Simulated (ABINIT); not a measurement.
# BW (Cmcm) in ABINIT: convergence with cutoff

Aim: find how far cutoff must go before the results for BW settle, at LDA. This setting moves, with any that are tied to it; all else stays.

Program: ABINIT 10.8.3 (patched build). These are calculated values, not measurements. Logs are shortened: lines on timing, memory, paths and dates and some standing lists are left out, and cuts for length are marked. The log counts tension as positive stress, the text compression.

### Step 1. The crystal as given

It takes space group Cmcm (No. 63, orthorhombic). The conventional cell has a = 3.162 Å, b = 8.482 Å, c = 3.095 Å, α = 90.00°, β = 90.00°, γ = 90.00°. W (site symmetry m2m) is surrounded by 7 B at 2.32 to 2.50 Å. B (site symmetry m2m) has 2 B at 1.86 Å as nearest neighbours.

The cell comes from a database or a generator and needn't be the stable form of this composition.

### Step 2. With cutoff 6.5 Ha

run.abi reads:

```
# Pseudopotentials
pp_dirpath "./"
pseudos "W.LDA_PW-JTH.xml, B.LDA_PW-JTH.xml"

# Structure
acell 3*1.0 Angstrom
rprim
     1.5809060600    -4.2411156800     0.0000000000
     1.5809060600     4.2411156800     0.0000000000
     0.0000000000     0.0000000000     3.0951265000
ntypat 2
znucl 74 5
natom 4
typat 1 1 2 2
xred
     0.1446147700     0.8553852300     0.2500000000
     0.8553852300     0.1446147700     0.7500000000
     0.4389781600     0.5610218400     0.2500000000
     0.5610218400     0.4389781600     0.7500000000
chkprim 0
chksymtnons 0
tolsym 1.0e-6

# Plane-wave basis
ecut 6.5
pawecutdg 47.6

# k points
kptopt 1
ngkpt 9 9 9
nshiftk 1
shiftk 0.0 0.0 0.0

# Exchange and correlation
ixc 7

# Bands and occupations
nband 21
occopt 6
tsmear 0.00183747

# SCF cycle
nstep 100
tolvrs 1.0e-9

# Output
iomode 3
prtwf 0
prtden 0
prteig 0
prtebands 0
enunit 1
```

Potentials or basis: JTH PAW LDA v2.0.

Run with:

```sh
> abinit run.abi > log 2>&1
```

run.abo:

```text
.Version 10.8.3 of ABINIT
 Symmetries : space group Cm c m (# 63); Bravais oC (1-face-center ortho.)
================================================================================
 Values of the parameters that define the memory need of the present run
     intxc =       0    ionmov =       0      iscf =      17    lmnmax =      18
     lnmax =       6     mgfft =      20  mpssoang =       3    mqgrid =    3001
     natom =       4  nloc_mem =       2    nspden =       1   nspinor =       1
    nsppol =       1      nsym =       8    n1xccc =       1    ntypat =       2
    occopt =       6   xclevel =       1
       mpw =         233          nfft =        6000          nkpt =         125
 PAW method is used; the additional fine FFT grid is defined by:
   mgfftf=        54    nfftf =    116640
================================================================================
================================================================================

--------------------------------------------------------------------------------
------------- Echo of variables that govern the present computation ------------
--------------------------------------------------------------------------------
 -outvars: echo values of preprocessed input variables --------
            acell      1.8897261259E+00  1.8897261259E+00  1.8897261259E+00 Bohr
              amu      1.83850000E+02  1.08110000E+01
          chkprim           0
      chksymtnons           0
             ecut      6.50000000E+00 Hartree
           enunit           1
                       outvar_i_n : Printing only first  50 k-points.
              ixc           7
                       outvar_i_n : Printing only first  50 k-points.
         kptrlatt        9    0    0      0    9    0      0    0    9
          kptrlen      5.26404727E+01
            natom           4
            nband          21
            ngfft          20      20      15
          ngfftdg          54      54      40
             nkpt         125
            nstep         100
             nsym           8
           ntypat           2
                       prtocc : prtvol=0, do not print more k-points.
           occopt           6
        pawecutdg      4.76000000E+01 Hartree
           prtden           0
        prtebands           0
           prteig           0
            prtwf           0
            rprim      1.5809060600E+00 -4.2411156800E+00  0.0000000000E+00
                       1.5809060600E+00  4.2411156800E+00  0.0000000000E+00
                       0.0000000000E+00  0.0000000000E+00  3.0951265000E+00
          spgroup          63
           tolsym      1.00000000E-06
           tolvrs      1.00000000E-09
           tsmear      1.83747000E-03 Hartree
            typat      1  1  2  2
           useylm           1
                       outvars : Printing only first  50 k-points.
           xangst      1.5809060600E+00  3.0144597428E+00  7.7378162500E-01
                       1.5809060600E+00 -3.0144597428E+00  2.3213448750E+00
                       1.5809060600E+00  5.1760136489E-01  7.7378162500E-01
                       1.5809060600E+00 -5.1760136489E-01  2.3213448750E+00
            xcart      2.9874794842E+00  5.6965033314E+00  1.4622353525E+00
                       2.9874794842E+00 -5.6965033314E+00  4.3867060575E+00
                       2.9874794842E+00  9.7812482204E-01  1.4622353525E+00
[... 157 lines left out ...]
    4      0.00000000000000    -0.00098786854897     0.00000000000000
 frms,max,avg= 8.3747801E-04 1.7978688E-03   0.000E+00  0.000E+00  0.000E+00 h/b

 cartesian forces (eV/Angstrom) at end:
    1     -0.00000000000000     0.09245013143193     0.00000000000000
    2     -0.00000000000000    -0.09245013143193     0.00000000000000
    3      0.00000000000000     0.05079824321713    -0.00000000000000
    4      0.00000000000000    -0.05079824321713     0.00000000000000
 frms,max,avg= 4.3064851E-02 9.2450131E-02   0.000E+00  0.000E+00  0.000E+00 e/A
 length scales=  1.889726125908  1.889726125908  1.889726125908 bohr
              =  1.000000000000  1.000000000000  1.000000000000 angstroms
 Fermi (or HOMO) energy (eV) =  11.14021   Average Vxc (eV)= -13.53599
 Eigenvalues (   eV  ) for nkpt= 125  k points:
 kpt#   1, nband= 21, wtk=  0.00137, kpt=  0.0000  0.0000  0.0000 (reduced coord)
 -63.46518  -63.37132  -28.07387  -27.72112  -27.70244  -27.45429  -27.26338  -27.19564
  -3.09222    2.10369    5.55331    6.05341    6.40152    6.51267    8.27912    9.78583
  10.39324   11.06758   12.24095   12.25153   13.35354
 prteigrs : prtvol=0 or 1, do not print more k-points.

--- !EnergyTerms
iteration_state     : {dtset: 1, }
comment             : Components of total free energy in Hartree
kinetic             :  1.71729378900342E+01
hartree             :  2.17468665948810E+01
xc                  : -1.75914444062609E+01
Ewald energy        : -1.25476205002013E+02
psp_core            :  1.22165230046409E+01
local_psp           : -5.94441626036824E+01
PAW spherical_terms :  6.99211846419890E+00
internal            : -1.44383366058202E+02
'-kT*entropy'       :  1.69585989243123E-05
total_energy        : -1.44383349099603E+02
total_energy_eV     : -3.92887107983760E+03
...

--- !EnergyTermsDC
iteration_state     : {dtset: 1, }
comment             : '"Double-counting" decomposition of free energy'
band_energy         : -1.78451106539370E+01
Ewald energy        : -1.25476205002013E+02
psp_core            :  1.22165230046409E+01
xc_dc               : -2.77896207928960E+01
PAW spherical_terms :  1.45110464836847E+01
internal            : -1.44383366960521E+02
'-kT*entropy'       :  1.69585989243123E-05
total_energy_dc     : -1.44383350001922E+02
total_energy_dc_eV  : -3.92887110439095E+03
...

--- !EnergyTermsWithPAWCore
iteration_state     : {dtset: 1, }
comment             : 'Components of total free energy, including PAW core contributions'
Total energy        : -3.23163202808313E+04
Total energy DC     : -3.23163202817336E+04
Total energy (eV)   : -8.79371873210530E+05
Total energy DC (eV): -8.79371873235083E+05
...

 Cartesian components of stress tensor (hartree/bohr^3)
  sigma(1 1)=  1.32136992E-03  sigma(3 2)=  0.00000000E+00
  sigma(2 2)=  1.36226856E-03  sigma(3 1)=  0.00000000E+00
  sigma(3 3)=  1.30799316E-03  sigma(2 1)=  0.00000000E+00

-Cartesian components of stress tensor (GPa)         [Pressure= -3.9146E+01 GPa]
- sigma(1 1)=  3.88760452E+01  sigma(3 2)=  0.00000000E+00
- sigma(2 2)=  4.00793246E+01  sigma(3 1)=  0.00000000E+00
- sigma(3 3)=  3.84824874E+01  sigma(2 1)=  0.00000000E+00

== END DATASET(S) ==============================================================
================================================================================

 -outvars: echo values of variables after computation  --------
            acell      1.8897261259E+00  1.8897261259E+00  1.8897261259E+00 Bohr
           etotal     -1.4438335000E+02
            fcart     -3.0517703395E-19  1.7978688121E-03  5.0577158962E-32
                      -5.6829541865E-20 -1.7978688121E-03  5.0577158962E-32
                       1.9970800024E-19  9.8786854897E-04 -1.5173147689E-31
                       1.6229857558E-19 -9.8786854897E-04  5.0577158962E-32
            rprim      1.5809060600E+00 -4.2411156800E+00  0.0000000000E+00
                       1.5809060600E+00  4.2411156800E+00  0.0000000000E+00
                       0.0000000000E+00  0.0000000000E+00  3.0951265000E+00
           strten      1.3213699190E-03  1.3622685558E-03  1.3079931627E-03
                       0.0000000000E+00  0.0000000000E+00  0.0000000000E+00
           xangst      1.5809060600E+00  3.0144597428E+00  7.7378162500E-01
                       1.5809060600E+00 -3.0144597428E+00  2.3213448750E+00
                       1.5809060600E+00  5.1760136489E-01  7.7378162500E-01
                       1.5809060600E+00 -5.1760136489E-01  2.3213448750E+00
             xred      1.4461477000E-01  8.5538523000E-01  2.5000000000E-01
                       8.5538523000E-01  1.4461477000E-01  7.5000000000E-01
                       4.3897816000E-01  5.6102184000E-01  2.5000000000E-01
                       5.6102184000E-01  4.3897816000E-01  7.5000000000E-01
 Calculation completed.
```

Wall time 23 s (1 thread of Arm Neoverse V1, shared host); peak memory 0.12 GiB.

Results:

- Free energy: -3928.8711 eV
- Largest force: 0.092 eV/Å
- Band gap on the k mesh: none (metal or under the smearing width)
- Valence electrons inside the program's atomic spheres: W 11.89; B 1.85

### Step 3. With cutoff 8 Ha

run.abi, as its differences from that of step 2:

```diff
@@ -24,3 +24,3 @@
 # Plane-wave basis
-ecut 6.5
+ecut 8.0
 pawecutdg 47.6
```

Potentials or basis: JTH PAW LDA v2.0.

Run with:

```sh
> abinit run.abi > log 2>&1
```

It took 31 s on 1 thread of Arm Neoverse V1, shared host; peak memory 0.12 GiB.

Results (log left out):

```
Free energy                                           : -3930.6111 eV
Largest force                                         : 0.037 eV/Å
Band gap on the k mesh                                : none (metal or under the smearing width)
Valence electrons inside the program's atomic spheres : W 11.89; B 1.86
```

### Step 4. With cutoff 9.5 Ha

run.abi, as its differences from that of step 3:

```diff
@@ -24,3 +24,3 @@
 # Plane-wave basis
-ecut 8.0
+ecut 9.5
 pawecutdg 47.6
```

Run with:

```sh
> abinit run.abi > log 2>&1
```

Run time: 41 s. Hardware: 1 thread of Arm Neoverse V1, shared host; peak memory 0.13 GiB.

Results (log left out):

```
Free energy                                           : -3931.1808 eV
Largest force                                         : 0.029 eV/Å
Band gap on the k mesh                                : none (metal or under the smearing width)
Valence electrons inside the program's atomic spheres : W 11.89; B 1.86
```

### Step 5. With cutoff 11 Ha

run.abi, as its differences from that of step 4:

```diff
@@ -24,3 +24,3 @@
 # Plane-wave basis
-ecut 9.5
+ecut 11.0
 pawecutdg 47.6
```

Run with:

```sh
> abinit run.abi > log 2>&1
```

It took 48 s on 1 thread of Arm Neoverse V1, shared host; peak memory 0.13 GiB.

It converged, with:

- Free energy: -3931.3829 eV
- Largest force: 0.024 eV/Å
- Band gap on the k mesh: none (metal or under the smearing width)
- Valence electrons inside the program's atomic spheres: W 11.89; B 1.86

### Step 6. With cutoff 13.5 Ha

run.abi, as its differences from that of step 5:

```diff
@@ -24,3 +24,3 @@
 # Plane-wave basis
-ecut 11.0
+ecut 13.5
 pawecutdg 47.6
```

Potentials or basis: JTH PAW LDA v2.0.

Run with:

```sh
> abinit run.abi > log 2>&1
```

Wall time 64 s (1 thread of Arm Neoverse V1, shared host); peak memory 0.15 GiB.

The run converged. Its results:

* Free energy: -3931.6199 eV
* Largest force: 0.022 eV/Å
* Band gap on the k mesh: none (metal or under the smearing width)
* Valence electrons inside the program's atomic spheres: W 11.89; B 1.86

### Step 7. With cutoff 16 Ha

run.abi, as its differences from that of step 6:

```diff
@@ -24,3 +24,3 @@
 # Plane-wave basis
-ecut 13.5
+ecut 16.0
 pawecutdg 47.6
```

Run with:

```sh
> abinit run.abi > log 2>&1
```

It took 94 s on 1 thread of Arm Neoverse V1, shared host; peak memory 0.17 GiB.

Results (log left out):

```yaml
Free_energy: -3931.7362 eV
Pressure: -10.6 GPa
Largest_force: 0.024 eV/Å
Band_gap_on_the_k_mesh: none (metal or under the smearing width)
Valence_electrons_inside_the_program's_atomic_spheres: W 11.89; B 1.86
```

### Step 8. With cutoff 18.5 Ha

run.abi, as its differences from that of step 7:

```diff
@@ -24,3 +24,3 @@
 # Plane-wave basis
-ecut 16.0
+ecut 18.5
 pawecutdg 47.6
```

Run with:

```sh
> abinit run.abi > log 2>&1
```

Run time: 2.2 min. Hardware: 1 thread of Arm Neoverse V1, shared host; peak memory 0.18 GiB.

The run converged. Its results:

```
Free energy                                           : -3931.7638 eV
Pressure                                              : -10.1 GPa
Largest force                                         : 0.026 eV/Å
Band gap on the k mesh                                : none (metal or under the smearing width)
Valence electrons inside the program's atomic spheres : W 11.89; B 1.86
```

### Step 9. With cutoff 21.5 Ha

run.abi, as its differences from that of step 8:

```diff
@@ -24,3 +24,3 @@
 # Plane-wave basis
-ecut 18.5
+ecut 21.5
 pawecutdg 47.6
```

Potentials or basis: JTH PAW LDA v2.0.

Run with:

```sh
> abinit run.abi > log 2>&1
```

It took 2.8 min on 1 thread of Arm Neoverse V1, shared host; peak memory 0.21 GiB.

It converged, with:

```yaml
Free_energy: -3931.7952 eV
Pressure: -10.4 GPa
Largest_force: 0.026 eV/Å
Band_gap_on_the_k_mesh: none (metal or under the smearing width)
Valence_electrons_inside_the_program's_atomic_spheres: W 11.89; B 1.86
```

### Step 10. With cutoff 25.5 Ha

run.abi, as its differences from that of step 9:

```diff
@@ -24,3 +24,3 @@
 # Plane-wave basis
-ecut 21.5
+ecut 25.5
 pawecutdg 47.6
```

Run with:

```sh
> abinit run.abi > log 2>&1
```

Run time: 3.2 min. Hardware: 1 thread of Arm Neoverse V1, shared host; peak memory 0.24 GiB.

The run converged. Its results:

- Free energy: -3931.8228 eV
- Pressure: -9.9 GPa
- Largest force: 0.027 eV/Å
- Band gap on the k mesh: none (metal or under the smearing width)
- Valence electrons inside the program's atomic spheres: W 11.89; B 1.86

### Step 11. The series at a glance

```
 cutoff  energy less the tightest run (meV/atom)  largest force (eV/Å)  SCF cycles  CPU time (s)  peak memory (GiB)
 6.5 Ha                                   737.92                 0.092          11            23               0.12
   8 Ha                                   302.92                 0.037          10            31               0.12
 9.5 Ha                                   160.49                 0.029          11            41               0.13
  11 Ha                                   109.98                 0.024          10            48               0.13
13.5 Ha                                    50.71                 0.022          10            64               0.15
  16 Ha                                    21.64                 0.024          12            94               0.17
18.5 Ha                                    14.74                 0.026          13           130               0.18
21.5 Ha                                     6.89                 0.026          14           170               0.21
25.5 Ha                                     0.00                 0.027          12           190               0.24
```

Against the tightest run, the largest force stays within 0.005 eV/Å from 16 Ha on. Not settled before the last step: the energy (to 1 meV/atom). The tightest run that finished is the yardstick and may itself not be fully converged.
